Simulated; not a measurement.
Geometry optimisation: input, command and trajectory.

```yaml
crystal:
  lattice:
    - [4.6975810587, 0.0, 0.0]
    - [0.0, 4.6975810587, 0.0]
    - [0.2783692707, 0.0, 3.0929918967]
  atoms:
    - { symbol: Mg, position: [0.5, 0.5, 0.5] }
    - { symbol: Mg, position: [0.0, 0.0, 0.0] }
    - { symbol: F, position: [0.6980094772, 0.6951875435, -0.0075201158] }
    - { symbol: F, position: [0.8019905228, 0.1951875435, 0.5075201158] }
    - { symbol: F, position: [0.3019905228, 0.3048124565, 0.0075201158] }
    - { symbol: F, position: [0.1980094772, 0.8048124565, 0.4924798842] }
basis:
  ecutwfc: 420
kpoints:
  mp_grid: { grid: [6, 6, 8] }
hamiltonian:
  xc: pbe
scf:
  occupations: { method: gaussian, width: 0.02 }
output:
  forces: true
  stress: true
  eigenvalues: true
relax:
  adjacent_minimum: "off"
  f_tol: 0.008
  max_steps: 40
```

```bash
dft run input.yaml --threads 1 --pin off --max-ram 2560MiB --backend cpu --events-out ev --progress --plain --runs-dir out
```

The calculation used an electronic-structure code, DFT PBE, scalar-relativistic, plane waves, PAW.

Of 4 frames 3 are shown, positions in Å and forces in eV/Å; the SCF threshold varies from step to step.

```xyz
6
Lattice="4.6976 0.0000 0.0000 0.0000 4.6976 0.0000 0.2784 0.0000 3.0930" Properties=species:S:1:pos:R:3:forces:R:3 pbc="T T T" step=1 free_energy_over_end_meV_per_atom=0.25
Mg    2.4880    2.3488    1.5465    0.0000    0.0000    0.0000
Mg    0.0000    0.0000    0.0000    0.0000    0.0000    0.0000
F     3.2769    3.2657   -0.0233    0.0185    0.0115   -0.0592
F     3.9087    0.9169    1.5698   -0.0185    0.0115    0.0592
F     1.4207    1.4319    0.0233   -0.0185   -0.0115    0.0592
F     1.0673    3.7807    1.5232    0.0185   -0.0115   -0.0592
6
Lattice="4.6976 0.0000 0.0000 0.0000 4.6976 0.0000 0.2784 0.0000 3.0930" Properties=species:S:1:pos:R:3:forces:R:3 pbc="T T T" step=2 free_energy_over_end_meV_per_atom=0.16
Mg    2.4880    2.3488    1.5465    0.0000    0.0000    0.0000
Mg    0.0000    0.0000    0.0000    0.0000    0.0000    0.0000
F     3.2786    3.2645   -0.0256    0.0135    0.0073   -0.0465
F     3.9070    0.9157    1.5721   -0.0135    0.0073    0.0465
F     1.4190    1.4331    0.0256   -0.0135   -0.0073    0.0465
F     1.0690    3.7819    1.5209    0.0135   -0.0073   -0.0465
6
Lattice="4.6976 0.0000 0.0000 0.0000 4.6976 0.0000 0.2784 0.0000 3.0930" Properties=species:S:1:pos:R:3:forces:R:3 pbc="T T T" step=4 free_energy_over_end_meV_per_atom=0.00
Mg    2.4880    2.3488    1.5465    0.0000    0.0000    0.0000
Mg    0.0000    0.0000    0.0000    0.0000    0.0000    0.0000
F     3.2856    3.2580   -0.0349    0.0021    0.0006    0.0008
F     3.9000    0.9092    1.5814   -0.0021    0.0006   -0.0008
F     1.4120    1.4396    0.0349   -0.0021   -0.0006   -0.0008
F     1.0760    3.7883    1.5116    0.0021   -0.0006    0.0008
```

The run took 41 s on 1 thread of AMD EPYC 7R43 64-Core Processor (Zen 3), with other jobs on the host, peak memory 0.47 GiB.